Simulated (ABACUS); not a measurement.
**TiPbO3 under changes of volume**

One of the cells (12.901 Å³/atom); the others are scaled copies at fixed shape and fractional positions:

```
Pb Ti O
1.0
     3.87955    0.00000    0.00000
     0.00000    3.87955    0.00000
     0.00000    0.00000    4.28589
Pb Ti O
1 1 3
Direct
  0.00000 0.00000 0.12359
  0.50000 0.50000 0.58251
  0.50000 0.50000 0.99578
  0.50000 0.00000 0.49416
  0.00000 0.50000 0.49416
```

The cell is a database's computed one.

| Item | Value |
| --- | --- |
| Program | ABACUS 3.10.1 |
| Functional | PBE |
| Potentials or basis | PseudoDojo NC SR 0.4.1 PBE standard |
| Cutoff | 1143 eV |
| Density cutoff | 4572 eV |
| Basis | plane waves |
| k mesh | 7 × 7 × 6 |
| Occupations | fermi-dirac, width 0.05 eV |
| Spin | no spin polarisation |

| volume (Å³/atom) | energy over the lowest point (meV/atom) | pressure (GPa) | gap on the mesh (eV) | largest force (eV/Å) |
| --- | --- | --- | --- | --- |
| 12.127 | 46.57 | 15.4 | 1.89 | 0.867 |
| 12.385 | 25.32 | 10.9 | 1.91 | 0.498 |
| 12.643 | ? | ? | ? | ? |
| 12.901 | 2.69 | 3.3 | 1.94 | 0.166 |
| 13.159 | 0.00 | 0.0 | 1.96 | 0.466 |
| 13.417 | 2.30 | -2.9 | 1.97 | 0.746 |
| 13.675 | 9.09 | -5.6 | 1.97 | 1.007 |

Task: What does the run at 12.643 Å³/atom give?

Result: Energy over the lowest point 10.93 meV/atom; pressure 6.9 GPa; gap on the mesh 1.93 eV; largest force 0.294 eV/Å.

Worked out: A Birch-Murnaghan fit of order 3 (a polynomial in V^(-2/3)) to the other rows has its minimum at 13.16 Å³/atom with B0 = V·E''(V) = 158 GPa and B' = 4.4 at fixed shape and positions, which overstates the stiffness. It gives 10.92 meV/atom at 12.643 Å³/atom, against the run's 10.93, and -dE/dV = 7.0 GPa, against 6.9. A parabola through the other rows of the gap, of slope 0.825 eV per unit of ln V there, gives 1.93 eV, against the run's 1.93.

Energies are extrapolated to zero smearing.

Caveats: there are fewer bands than atomic start orbitals, so a level may be missed at k points of high symmetry; spin-orbit coupling is left out, which as a rule narrows the gap of such compounds by several tenths of an eV; an odd mesh through Γ misses points on the zone boundary, where band edges often lie; forces of over 1 eV/Å show positions far from the minimum, so gaps and moduli don't describe the material at rest (some runs).

Time and hardware: 7 timed runs behind this (PBE equation of state; inputs of 5 atoms) needed 26 to 31 s of wall time each (median 27 s), on 4 MPI ranks of Intel Xeon Platinum 8488C (Sapphire Rapids). Launch command: `OMP_NUM_THREADS=1 mpirun -np 4 abacus > log`. The hosts were shared with other jobs.
